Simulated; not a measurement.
Here is a calculation.

Contents of input.yaml:

```yaml
crystal:
  lattice:
    - [0.0, 2.647993, 2.647993]
    - [2.647993, 0.0, 2.647993]
    - [2.647993, 2.647993, 0.0]
  atoms:
    - { symbol: "Y", position: [0.0, 0.0, 0.0] }
    - { symbol: "N", position: [0.25, 0.25, 0.25] }
hamiltonian:
  xc: r2scan
  pseudopotentials: { kind: paw_fr }
magnetization:
  noncollinear: true
  spin_orbit: true
kpoints:
  mp_grid: { grid: [7, 7, 7] }
  band_path:
    path:
      - [[0.0, 0.0, 0.0], [0.5, 0.0, 0.5], [0.5, 0.25, 0.75], [0.375, 0.375, 0.75], [0.0, 0.0, 0.0], [0.5, 0.5, 0.5], [0.625, 0.25, 0.625], [0.5, 0.25, 0.75], [0.5, 0.5, 0.5], [0.375, 0.375, 0.75]]
      - [[0.625, 0.25, 0.625], [0.5, 0.0, 0.5]]
    npoints: 14
scf:
  occupations: { method: fermi_dirac, width: 0.05 }
  n_extra_bands: 6
output:
  forces: true
  stress: true
  eigenvalues: true
  fatbands: true
  write_density: true
  write_potential: true
  elf: true
  volumetric_format: npy
```

Potentials or basis: built-in PAW.

The run is started by

```sh
$ dft run input.yaml --threads 2 --pin off --max-ram 5632MiB --backend cpu --events-out ev --progress --plain --runs-dir out
```

Q: Predict the pressure.

A: -1.9 GPa.

Q: Estimate the band gap on the k mesh.

A: 2.54 eV, indirect (least direct gap 2.72 eV).

Q: Estimate the band gap along the path.

A: 2.43 eV, indirect (least direct gap 2.51 eV).

Levels at the corners of the path, in eV from the valence-band top:
```
point  band 14  band 15  band 16  band 17  band 18  band 19
    Γ    -1.57    -1.57    -1.57     2.43     2.43     5.86
    X    -0.10    -0.03    -0.03     2.62     2.62     5.61
    W    -1.05    -0.07     0.00     2.51     2.57     4.85
    K    -0.42    -0.37    -0.36     2.63     2.65     5.52
    Γ    -1.57    -1.57    -1.57     2.43     2.43     5.86
    L    -1.08    -1.06    -1.06     4.68     4.68     6.17
    U    -0.42    -0.37    -0.36     2.63     2.65     5.52
    W    -1.05    -0.07     0.00     2.51     2.57     4.85
    L    -1.08    -1.06    -1.06     4.68     4.68     6.17
    K    -0.42    -0.37    -0.36     2.63     2.65     5.52
    U    -0.42    -0.37    -0.36     2.63     2.65     5.52
    X    -0.10    -0.03    -0.03     2.62     2.62     5.61
```

Caveat: the k mesh misses the band edges, so the gap on the mesh is wider than the one along the path; the PAW data sets come from PBE, with cores solved anew for the run's functional, which leaves a small shift of forces and pressure. r2SCAN opens gaps a little over a GGA but as a rule still falls short of measured ones.

The r2SCAN band structure with spin-orbit coupling behind this (2 atoms in its input) took 24 s (wall time) on 2 threads of Arm Neoverse V2, with a peak memory of 0.52 GiB. The host was shared, so the time is rough. The program was a development build.
